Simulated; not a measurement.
LiCl under changes of volume

One of the cells (16.871 Å³/atom); the others are scaled copies at fixed shape and fractional positions:

```xyz
2
Lattice="0.0000 2.5648 2.5648 2.5648 0.0000 2.5648 2.5648 2.5648 0.0000" Properties=species:S:1:pos:R:3 pbc="T T T"
Cl    2.5648    2.5648    2.5648
Li    0.0000    0.0000    0.0000
```

- Program: an electronic-structure code
- Functional: r2SCAN
- Potentials or basis: all-electron LAPW, scalar-relativistic
- Cutoff: 161 eV (chosen from the basis error)
- Basis error allowed: 0.001 eV/atom
- k mesh: 9 × 9 × 9
- Occupations: fermi-dirac, width 0.05 eV
- Spin: no spin polarisation

| volume (Å³/atom) | energy over the lowest point (meV/atom) | pressure (GPa) | gap on the mesh (eV) |
| --- | --- | --- | --- |
| 15.859 | ? | ? | ? |
| 16.196 | 1.54 | 1.1 | 7.49 |
| 16.534 | 0.00 | 0.4 | 7.35 |
| 16.871 | 0.01 | -0.4 | 7.23 |
| 17.209 | 1.43 | -1.0 | 7.10 |
| 17.546 | 4.11 | -1.5 | 6.99 |
| 17.883 | 7.92 | -2.1 | 6.88 |

**Question.** What does the run at 15.859 Å³/atom give?

**Answer.** Energy over the lowest point 4.84 meV/atom; pressure 2.0 GPa; gap on the mesh 7.63 eV.

Worked out: A Birch-Murnaghan fit of order 3 (a polynomial in V^(-2/3)) to the other rows has its minimum at 16.70 Å³/atom with B0 = V·E''(V) = 35 GPa and B' = 4.1. It gives 4.80 meV/atom at 15.859 Å³/atom, against the run's 4.84, and -dE/dV = 2.0 GPa, against 2.0. A straight line through the other rows of the gap, of slope -6.15 eV per unit of ln V (its deformation potential), extrapolates to 7.61 eV, against the run's 7.63.

Energies are extrapolated to zero smearing.

Caveats: an odd mesh through Γ misses points on the zone boundary, where band edges often lie.

Timing: 7 timed runs behind this (r2SCAN single point; inputs of 2 atoms) took 2.5 to 2.6 s of wall time each (median 2.5 s), on one thread of Intel Xeon Platinum 8488C (Sapphire Rapids). Launch command: `dft run input.yaml --threads 1 --pin off --max-ram 3072MiB --backend cpu --events-out ev --progress --plain --runs-dir out`. The hosts were shared, so the times are rough. The program was a development build.
